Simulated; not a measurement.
Runs of the program on MnS. It takes space group F-43m (No. 216, cubic). The conventional cell has a = 4.947 Å, b = 4.947 Å, c = 4.947 Å, α = 90.00°, β = 90.00°, γ = 90.00°. Around Mn (site symmetry -43m) lie 4 S at 2.14 Å. Around S (site symmetry -43m) lie 4 Mn at 2.14 Å. The cell is a database's computed one.

```tsv
task	level	potentials or basis	U	cell	k mesh	cutoff (eV)	smearing	basis error allowed	gap on the mesh (eV)	pressure (GPa)	moment (μB)	V0 of scaled cells (Å³/atom)	relaxed volume (Å³/atom)	B0 (GPa)
single point	PBEsol+D4+U	all-electron LAPW, scalar-relativistic	Mn d U = 4.5 eV	as given	9 × 9 × 9	344	fermi-dirac 0.1 eV	0.001 eV/atom	none	49.7	4.60	-	-	-
equation of state	PBEsol	all-electron LAPW, scalar-relativistic	-	as given	9 × 9 × 9	-	fermi-dirac 0.05 eV	0.0005 eV/atom	-	-	-	14.82	-	151
phonons	PBEsol	all-electron LAPW, scalar-relativistic	-	as given	7 × 7 × 7	371	fermi-dirac 0.05 eV	0.001 eV/atom	none	-	(a)	-	-	-
band structure	PBEsol	all-electron LAPW, scalar-relativistic	-	as given	9 × 9 × 9	344	fermi-dirac 0.05 eV	0.001 eV/atom	-	-3.0	0.24	-	-	-
relaxation of cell and atoms	PBEsol+D4	all-electron LAPW, scalar-relativistic	-	relaxed	9 × 9 × 9	-	fermi-dirac 0.05 eV	0.001 eV/atom	-	0.0	0.19	-	14.55	-
band structure	PBEsol	all-electron LAPW, inner shells corrected to Dirac's equation	-	as given	9 × 9 × 9	344	fermi-dirac 0.05 eV	0.001 eV/atom	-	-3.0	0.24	-	-	-
density of states	PBEsol+U	all-electron LAPW, scalar-relativistic	Mn d U = 4 eV	as given	9 × 9 × 9	344	fermi-dirac 0.05 eV	0.001 eV/atom	none	48.7	4.47	-	-	-
relaxation of cell and atoms	PBEsol+D3(BJ)	all-electron LAPW, scalar-relativistic	-	relaxed	9 × 9 × 9	-	fermi-dirac 0.05 eV	0.001 eV/atom	-	0.0	(c)	-	14.38	-
density of states	PBEsol+U	all-electron LAPW, scalar-relativistic	Mn d U = 2 eV	as given	9 × 9 × 9	344	fermi-dirac 0.05 eV	0.001 eV/atom	none	34.6	3.93	-	-	-
equation of state	PBEsol	all-electron LAPW, scalar-relativistic	-	as given	9 × 9 × 9	-	fermi-dirac 0.05 eV	0.001 eV/atom	-	-	-	14.82	-	151
relaxation of cell and atoms	PBEsol	all-electron LAPW, scalar-relativistic	-	relaxed	9 × 9 × 9	-	fermi-dirac 0.05 eV	0.001 eV/atom	-	0.0	0.22	-	(b)	-
band structure	LDA	all-electron LAPW, scalar-relativistic	-	as given	9 × 9 × 9	344	fermi-dirac 0.05 eV	0.001 eV/atom	-	-6.9	0.14	-	-	-
```

Alike in all rows: spin collinear, ferromagnetic start.

Problem. Estimate the missing entries.

Solution. (a) 0.27; (b) 14.82; (c) 0.17.

Caveats: the moment fell far below its start of 4 μB, so a state of higher moment may lie lower in energy (some runs); semilocal functionals often make such compounds metallic where correlation or magnetic order opens a gap, which also shifts bond lengths (some runs); the magnetic state may not be the lowest (some runs); U is the effective U less J, on atomic orbitals that reach past the spheres (some runs); the pressure on the cell as given is tens of GPa (some runs); a cell with one magnetic atom can't hold antiferromagnetic order, which such compounds often take (some runs); pairwise dispersion overbinds metals, which lowers pressure and volume (some runs).

A k mesh can miss the band edges.

A gap of «none» marks a metal or a gap under the smearing width.

Not every run made on this cell is shown here.

Time and hardware: 12 timed runs behind this needed 17 s to 3.1 min of wall time each (median 65 s), on 2 threads of various AMD EPYC, Arm Neoverse and Intel Xeon processors. Of these: PBEsol+D4+U single point, 17 s; LDA band structure, 28 s; PBEsol band structure (2 runs), 58 to 59 s each; PBEsol+D4 cell relaxation, 72 s; PBEsol+D3(BJ) cell relaxation, 78 s; PBEsol equation of state (2 runs), 2.2 to 3.1 min each. Each time covers all that its run computed. The hosts were shared, so the times are rough. The program was a development build.
